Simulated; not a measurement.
# Troubleshooting: NiS

We look at NiS: a measured crystal structure (space group P6_3/mmc), with 4 atoms per cell. Source: COD entry 1538624; the sample's temperature and pressure aren't taken into account, and it need not be the stable phase.

These are results of an electronic-structure code, DFT, r2SCAN, PAW, plane waves, scalar-relativistic, not measurements.

```yaml
crystal:
  lattice:
    - [3.43000124, 0.0, 0.0]
    - [-1.71500062, 2.97046821, 0.0]
    - [0.0, 0.0, 5.34]
  atoms:
    - { symbol: S, position: [0.33333333, 0.66666667, 0.25] }
    - { symbol: S, position: [0.66666667, 0.33333333, 0.75] }
    - { symbol: Ni, position: [0.0, 0.0, 0.0], spin: 2.0 }
    - { symbol: Ni, position: [0.0, 0.0, 0.5], spin: 2.0 }
magnetization:
  spin_polarized: true
hamiltonian:
  xc: r2scan
  pseudopotentials: { kind: paw }
basis:
  ecutwfc: 500
kpoints:
  mp_grid: { grid: [7, 7, 4] }
scf:
  occupations: { method: gaussian, width: 0.03 }
  lower_state_search: "off"
  max_iter: 8
output:
  forces: true
  stress: true
```

The starting density is a sum of atomic densities.

r2SCAN tends to overstate moments and magnetic energies in itinerant metals. Only one magnetic start was run, with no search, so the state need not be the lowest.

Command:
```sh
dft run input.yaml --threads 2 --pin off --max-ram 5120MiB --backend cpu --events-out ev --progress --plain --runs-dir out
```

Time: 4.7 s on 2 threads of Arm Neoverse V2 (shared host), peak memory 0.45 GiB.

```csv
iteration,Harris–Foulkes energy + 13504 (eV),largest residual (eV),M (μB),absolute moment (μB)
1,0.8727,8.93e+00,1.39,1.47
2,1.3181,2.20e+00,2.56,2.59
3,1.4508,3.96e-01,2.40,2.46
4,1.5227,1.61e-01,2.49,2.57
5,0.8742,1.26e-01,2.49,2.56
6,0.4171,1.98e-02,2.50,2.52
7,0.4270,1.31e-02,2.47,2.48
8,0.4144,4.16e-03,2.48,2.49
```

The run ends with: did not converge after 8 iterations: onsite_residual = 1.10e-2 (threshold 1.00e-7), under the density mixer `broyden`, which `scf.mixing.algorithm: auto` chose by the deck's other keys (type `scf.mixing.algorithm: broyden` to keep it) [...]

Q: Diagnose the failure and say what to change.

A: The run is cut off after 8 iterations, too early to settle (residual 8.9e+00 eV at the start, 4.2e-03 eV at the end). The test that isn't met at the end is that of the on-site occupations (PAW one-centre and Hubbard) (residual 1.10e-2 eV). The setting at fault is “iteration limit 8”: with the default settings (Broyden mixing, preconditioner Kerker) the same cell converges in 19 iterations, ferromagnetic, site moments Ni3 1.00, Ni4 1.00 μB, total 2.49 μB per cell, no gap on the k-mesh. The iteration limit is simply too low. Changes that cure it: iteration limit raised to 200 (19 iterations).
